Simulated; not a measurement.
A plane-wave DFT run (scalar-relativistic PAW potentials unless the input names others): input and command.

```yaml
crystal:
  lattice:
    - [4.0419553322, 0.0, 0.0]
    - [0.0, 4.2337018477, 0.0]
    - [0.0, 0.0, 31.5581319993]
  atoms:
    - { symbol: Ge, position: [0.75, 0.5989681805, 0.4616089275] }
    - { symbol: Se, position: [0.25, 0.0174007189, 0.4587952116] }
    - { symbol: Se, position: [0.75, 0.5174007189, 0.5412047884] }
    - { symbol: Ge, position: [0.25, 0.0989681805, 0.5383910725] }
  periodic: [true, true, false]
basis:
  ecutwfc: 420
kpoints:
  mp_grid: { grid: [8, 6, 1] }
hamiltonian:
  xc: pbe
  dispersion: d3bj
scf:
  occupations: { method: gaussian, width: 0.02 }
  max_iter: 100
output:
  forces: true
  eigenvalues: true
  stress: true
relax:
  adjacent_minimum: "off"
  f_tol: 0.01
  max_steps: 1
```

```bash
dft run input.yaml --threads 2 --pin off --max-ram 5120MiB --backend cpu --events-out ev --progress --plain --runs-dir out
```

Abridged log:
```
Warning: output.stress: scf.convergence.dr2_threshold = 1e-7 eV (the SCF's general default) is looser than the 4e-10 eV advised for a printed stress (1e-10 eV for each atom of the cell: 4). ...
The last accepted step is kept in <dir> (removed where the run ends without a failure and the disk answers)
Pseudopotentials: kind: paw
Pseudopotential: Ge, paw, valence charge 14, recommended cutoff 420 eV (normal)
Pseudopotential: Se, paw, valence charge 16, recommended cutoff 420 eV (normal)
Functional definition: PBE
Crystal: 4 atoms, lattice volume = 540.036 Å³
Basis set: ecut = 420 eV, 10535 PW (Γ), exchange–correlation on 60×60×432 points (8 copies of the dense FFT grid, shifted against one another)
Bands: 36, of which v1, the nominal top of the filled ones, is band 30 counted from 1 (29 counted from 0)
Symmetry: 4 space group operations
Space group: Pmn21 (ITA 31), of the structure as read, at distance tolerance 8.1e-5 Å
k-points: 20 of 48 (time reversal used)
Initial density: superposition of atomic densities (neutral atoms: chi_scale 0, normalization atom), corrected by the library's trained network
Initial wavefunctions: pseudopotential atomic-orbital guess
Functional: x = pbe(κ = 0.804, μ = 0.21951497), c = pbe(β = 0.06672455)
SCF iter   1: F=—  HF=-19529.866116 eV  |F-HF|=—  |Δ(HF+E_count)|=         —  Δρ=9.35e-4  dr2=2.17e-2  ethr=1.77e-3  ⟨swp⟩=11.1  Hψ=3533  notcnv=0
SCF iter   2: F=—  HF=-19529.857304 eV  |F-HF|=—  |Δ(HF+E_count)|=   8.81e-3  Δρ=4.66e-4  dr2=2.30e-3  ethr=3.61e-5  ⟨swp⟩=5.2  Hψ=1810  notcnv=0  defer=36
SCF iter   3: F=—  HF=-19529.857353 eV  |F-HF|=—  |Δ(HF+E_count)|=   4.93e-5  Δρ=1.66e-4  dr2=4.56e-4  ethr=3.83e-6  ⟨swp⟩=2.0  Hψ=927  notcnv=0  defer=36
SCF iter   4: F=—  HF=-19529.857480 eV  |F-HF|=—  |Δ(HF+E_count)|=   1.27e-4  Δρ=5.10e-5  dr2=1.63e-5  ethr=7.60e-7  ⟨swp⟩=3.1  Hψ=1075  notcnv=0  defer=36
SCF iter   5: F=—  HF=-19529.857557 eV  |F-HF|=—  |Δ(HF+E_count)|=   7.71e-5  Δρ=2.46e-5  dr2=4.55e-6  ethr=2.72e-8  ⟨swp⟩=2.8  Hψ=1374  notcnv=0  defer=36
SCF iter   6: F=—  HF=-19529.857558 eV  |F-HF|=—  |Δ(HF+E_count)|=   8.14e-7  Δρ=6.49e-6  dr2=3.98e-7  ethr=7.58e-9  ⟨swp⟩=3.6  Hψ=1393  notcnv=0  defer=36
SCF iter   7: F=-19529.857558 eV  HF=-19529.857558 eV  |F-HF|=1.35e-8  |Δ(HF+E_count)|=   1.87e-7  Δρ=1.58e-6  dr2=1.45e-8  ethr=1.67e-10  ⟨swp⟩=15.5  Hψ=3823  notcnv=0
SCF 1 converged in 7 iterations: F = -19529.857558 eV  dr2 = 1.45e-8
relax step   1: F+E_penalty+E_count = -19529.85755795 eV  Δ(F+E_penalty+E_count) = +0.000e0 eV  max|allowed force component| = 6.939e-2 eV/Å  Δτ_max = 0.0000 Å  (7 SCF iters, accepted)
Step failed. What follows is not a result of the run: it is the report of the last solve that finished, which converged after 7 SCF iterations.
Free energy (F): -19529.857558 eV
Harris-Foulkes:  -19529.857558 eV  (|F-HF|=1.35e-8)
Internal energy: -19529.857558 eV  (E = F + TS)
E sigma→0 (E₀):  -19529.857558 eV
Fermi energy:    -4.043473 eV
  E_disp       = -0.931446  (pairwise vdW)
--- Forces (eV/Å), atoms counted from 1 ---
  atom   1  Ge     0.00000000     0.02519450     0.06939377
  atom   2  Se     0.00000000    -0.02518704     0.06551274
  atom   3  Se     0.00000000    -0.02518704    -0.06551274
  atom   4  Ge     0.00000000     0.02519450    -0.06939377
--- 2D stress c σ (N/m, compression-positive) ---
       -1.258542       0.000000       0.000000
        0.000000      -0.808431       0.000000
        0.000000       0.000000       0.000000
  P = ½ c Tr σ = -1.0335 N/m
  the weakly bound empty levels are not read free of the cell's end (walk_step)
End of that report.
this run last wrote the structure of step 1 to <dir>
```

Problem. What should be changed?

Solution. The fault is too few relaxation steps (relax.max_steps: 40 → 1, the first being the value of the sound run). Setting it back cures it. The log, from which this was withheld above, says: «Error: geometry relaxation did not converge after 1 steps: max|allowed force component| = 6.94e-2 eV/Å (threshold 1.0e-2). Raise `relax.max_steps` over both its present limit and 1, loosen `relax.f_tol`, or start from a geometry closer to equilibrium. Where this run's directory can be resumed (`checkpoint.write`), a resume goes on for up to `relax.max_steps` more» The run stopped without converging. A reference run from the same start on usual settings converged, and the end of its own relaxation has largest force 0.001 eV/Å, gap on the mesh 1.51 eV.

It took 25 s on 2 threads of Intel(R) Xeon(R) Platinum 8259CL CPU @ 2.50GHz (Skylake/Cascade Lake), with other jobs on the host, peak memory 0.85 GiB.